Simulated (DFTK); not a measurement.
CsH under changes of volume

One of the cells (32.401 Å³/atom); the others are scaled copies at fixed shape and fractional positions:

```
CELL_PARAMETERS angstrom
0.00000 3.18800 3.18800
3.18800 0.00000 3.18800
3.18800 3.18800 0.00000
ATOMIC_POSITIONS crystal
Cs 0.00000 0.00000 0.00000
H 0.50000 0.50000 0.50000
```

```yaml
Program: DFTK 0.8.2
Functional: PBE
Potentials_or_basis: dojo.nc.sr.pbe.v0_4_1.standard.upf (PBE)
Cutoff: 980 eV
k_mesh: 7 × 7 × 7
Occupations: fermi-dirac, width 0.05 eV
Spin: no spin polarisation
```

```tsv
volume (Å³/atom)	energy over the lowest point (meV/atom)	pressure (GPa)	gap on the mesh (eV)
30.457	?	?	?
31.105	4.34	0.7	2.54
31.753	2.03	0.5	2.56
32.401	0.61	0.2	2.58
33.049	0.00	0.1	2.59
33.697	0.12	-0.1	2.61
34.345	0.92	-0.3	2.62
```

Task: What does the run at 30.457 Å³/atom give?

Result: Energy over the lowest point 7.62 meV/atom; pressure 0.9 GPa; gap on the mesh 2.52 eV.

Worked out: A Birch-Murnaghan fit of order 3 (a polynomial in V^(-2/3)) to the other rows has its minimum at 33.26 Å³/atom with B0 = V·E''(V) = 9.1 GPa and B' = 3.7. It gives 7.62 meV/atom at 30.457 Å³/atom, against the run's 7.62, and -dE/dV = 0.9 GPa, against 0.9. A straight line through the other rows of the gap, of slope 0.808 eV per unit of ln V (its deformation potential), extrapolates to 2.53 eV, against the run's 2.52.

Energies are extrapolated to zero smearing.

Caveats: spin-orbit coupling is left out, which moves the levels of the heavy elements; an odd mesh through Γ misses points on the zone boundary, where band edges often lie.

Timing: 7 timed runs behind this (PBE single point; inputs of 2 atoms) took 34 to 44 s of wall time each (median 40 s), on one thread of Intel Xeon Platinum 8375C (Ice Lake). Launch command: `julia --threads=1 run.jl`. The hosts were shared with other jobs, which can slow a run.
